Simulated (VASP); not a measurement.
The system is SrTl.

```
Sr Tl
1.0
     4.03200    0.00000    0.00000
     0.00000    4.03200    0.00000
     0.00000    0.00000    4.03200
Sr Tl
1 1
Direct
  0.95419 0.03040 0.95187
  0.54581 0.46960 0.54813
```

The cell isn't the ideal one: all atoms moved at random, sigma 0.15 Å a component.

* Program: VASP 6.6.1
* Task: relaxation of cell and atoms
* Functional: r2SCAN
* Potentials or basis: VASP PAW PBE potentials, release 64 (Sr_sv, Tl_d)
* Cutoff: 600 eV
* k mesh: 5 × 5 × 5
* Occupations: methfessel-paxton, width 0.1 eV
* Spin: no spin polarisation

At the start: pressure 4.1 GPa; volume 32.77 Å³/atom.

Q: How do energy, volume and symmetry change on relaxing?

A: Over 25 steps the energy falls by 244.3 meV/atom and the volume is 33.42 Å³/atom (+2.0 %); space group P4/mmm (No. 123, to 0.05 Å).

The path:
| step | energy change (eV) | largest force (eV/Å) | pressure (GPa) | volume (Å³) |
| --- | --- | --- | --- | --- |
| 1 | 0.0000 | 1.7809 | 4.12 | 65.55 |
| 2 | -0.2779 | 0.4780 | -0.95 | 73.76 |
| 3 | -0.2784 | 0.4524 | -1.08 | 74.14 |
| 4 | -0.3161 | 0.4220 | -0.62 | 72.05 |
| 5 | -0.3715 | 0.2913 | 1.39 | 66.02 |
| 6 | -0.3983 | 0.2027 | 1.02 | 66.40 |
| 7 | -0.4374 | 0.0551 | 0.15 | 67.47 |
| 8 | -0.4446 | 0.0591 | -0.06 | 67.84 |
| 9 | -0.4623 | 0.0738 | -0.71 | 68.90 |
| 10 | -0.4426 | 0.0854 | -1.51 | 70.67 |
| 11 | -0.4711 | 0.0804 | -1.01 | 69.45 |
| 12 | -0.4719 | 0.0820 | -1.10 | 69.67 |
| 13 | -0.4751 | 0.0822 | -1.00 | 69.35 |
| 14 | -0.4761 | 0.0822 | -0.93 | 69.10 |
| 15 | -0.4799 | 0.0813 | -0.74 | 68.59 |
| 16 | -0.4862 | 0.0775 | -0.08 | 67.07 |
| 17 | -0.4866 | 0.0760 | 0.11 | 66.62 |
| 18 | -0.4871 | 0.0685 | 0.09 | 66.67 |
| 19 | -0.4879 | 0.0473 | 0.02 | 66.82 |
| 20 | -0.4873 | 0.0091 | -0.12 | 67.12 |
| 21 | -0.4881 | 0.0341 | -0.03 | 66.91 |
| 22 | -0.4883 | 0.0251 | -0.02 | 66.88 |
| 23 | -0.4885 | 0.0067 | 0.02 | 66.80 |
| 24 | -0.4885 | 0.0066 | 0.02 | 66.81 |
| 25 | -0.4885 | 0.0045 | 0.00 | 66.85 |

Final structure:
```xyz
2
Lattice="3.8189 -0.0006 -0.0001 0.0018 4.5849 0.0021 0.0005 -0.0007 3.8178" Properties=species:S:1:pos:R:3 pbc="T T T"
Sr    0.0005    0.0008    0.0005
Tl    1.9101    2.2910    1.9094
```

Caveat: the PAW data sets were made with another functional, which shifts forces and pressure a little.

The r2SCAN cell relaxation behind this (2 atoms in its input) took 19 min (wall time) on one MPI rank of Intel Xeon 6975P-C (Granite Rapids). Command: `mpirun -np 1 vasp_std > vasp.out`. The host was shared, so the time is rough.
